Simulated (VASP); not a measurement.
AgPd:

```
Ag Pd
1.0
     1.41194    0.81519    4.63436
    -1.41194    0.81519    4.63436
     0.00000   -1.63037    4.63436
Ag Pd
1 1
Cartesian
  0.0000 0.0000 0.0000
  0.0000 0.0000 6.9515
```

The cell comes from a database or a generator and needn't be the stable form of this composition.

* Program: VASP 6.6.1
* Task: relaxation of cell and atoms
* Functional: PBE
* Potentials or basis: VASP PAW PBE potentials, release 64 (Ag, Pd)
* Cutoff: 600 eV
* k mesh: 9 × 9 × 9
* Occupations: gaussian, width 0.1 eV
* Spin: no spin polarisation

At the start: pressure 3.1 GPa; volume 16.00 Å³/atom.

Question: Where does the relaxation end?

Answer: Over 3 steps the energy falls by 3.5 meV/atom and the volume is 16.37 Å³/atom (+2.3 %); space group R-3m (No. 166, to 0.05 Å).

The path:
```csv
step,energy change (eV),largest force (eV/Å),pressure (GPa),volume (Å³)
1,0.0000,0.0000,3.09,32.00
2,-0.0011,0.0000,-2.56,33.46
3,-0.0069,0.0000,-0.01,32.74
```

Final structure:
```
Ag Pd
1.0
     1.42251    0.82129    4.67116
    -1.42251    0.82129    4.67116
     0.00000   -1.64258    4.67116
Ag Pd
1 1
Cartesian
  0.0000 0.0000 0.0000
  0.0000 0.0000 7.0067
```

The PBE cell relaxation behind this (2 atoms in its input) took 2.4 min of wall time on one MPI rank of Intel Xeon Platinum 8559C (Emerald Rapids). Command: `mpirun -np 1 vasp_std > vasp.out`. The host was shared, so the time is rough.
